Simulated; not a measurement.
# PbO2: the effect of functional

Crystal: PbO2.

```
Pb O
1.0
     4.99496    0.00000    0.00000
     0.00000    4.99496    0.00000
     0.00000    0.00000    3.40900
Pb O
2 4
Direct
  0.50000 0.50000 0.50000
  0.00000 0.00000 0.00000
  0.69257 0.69257 0.00000
  0.80743 0.19257 0.50000
  0.19257 0.80743 0.50000
  0.30743 0.30743 0.00000
```

The cell is a database's computed one.

Alike in all runs:

| Item | Value |
| --- | --- |
| Program | unnamed code |
| Task | band structure |
| Potentials or basis | all-electron LAPW, scalar-relativistic |
| Cutoff | 343 eV (chosen from the basis error) |
| Basis error allowed | 0.002 eV/atom |
| k mesh | 6 × 6 × 8 |
| Occupations | fermi-dirac, width 0.05 eV |
| Spin | no spin polarisation |

| functional | pressure (GPa) |
| --- | --- |
| PBEsol | 0.3 |
| LDA | -3.9 |
| r2SCAN | ? |

Task: What does the run with functional r2SCAN give?

Result: Pressure -0.8 GPa.

Runs at the PBE level aren't shown here.

Time and hardware: 3 timed runs behind this (inputs of 6 atoms) took 31 to 36 s of wall time each, on 4 threads of Intel Xeon Platinum 8259CL (Skylake/Cascade Lake). The hosts were shared with other jobs. The program was a development build.
